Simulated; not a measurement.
The system is ZnS (Wurtzite-2H).

```
Zn S
1.0
     3.81100    0.00000    0.00000
    -1.90550    3.30042    0.00000
     0.00000    0.00000    6.23400
Zn S
2 2
Cartesian
  1.9055 1.1001 3.1170
  0.0000 2.2003 0.0000
  1.9055 1.1001 5.5171
  0.0000 2.2003 2.4001
```

Base run:

| Item | Value |
| --- | --- |
| Program | unnamed code |
| Functional | PBEsol |
| Potentials or basis | all-electron LAPW, scalar-relativistic |
| Cutoff | 264 eV |
| Density cutoff | 1058 eV |
| Basis error allowed | 0.002 eV/atom |
| k mesh | 8 × 8 × 5 |
| Occupations | fermi-dirac, width 0.05 eV |
| Spin | no spin polarisation |

Its results: band gap on the k mesh 2.11 eV, direct; pressure -1.3 GPa; largest force 0.306 eV/Å.

Problem. After a change of settings the same cell gave: band gap on the k mesh 2.25 eV, direct; pressure 2.3 GPa; largest force 0.319 eV/Å. Which change was it?
A. functional from PBEsol to PBE
B. functional from PBEsol to r2SCAN
C. functional from PBEsol to LDA

Solution. A.

PBE binds less tightly than PBEsol, so the same cell stands under more pressure.

Not every run made on this cell is shown here.

Wall time of the runs with 4 atoms in the input: PBE single point, 26 s; LDA band structure, 31 s; PBE band structure, 32 s; PBEsol band structure, 32 s; r2SCAN band structure, 35 s. They ran on 2 threads of Arm Neoverse V1. Each time covers all that its run computed. The hosts were shared, and the program was a development build.
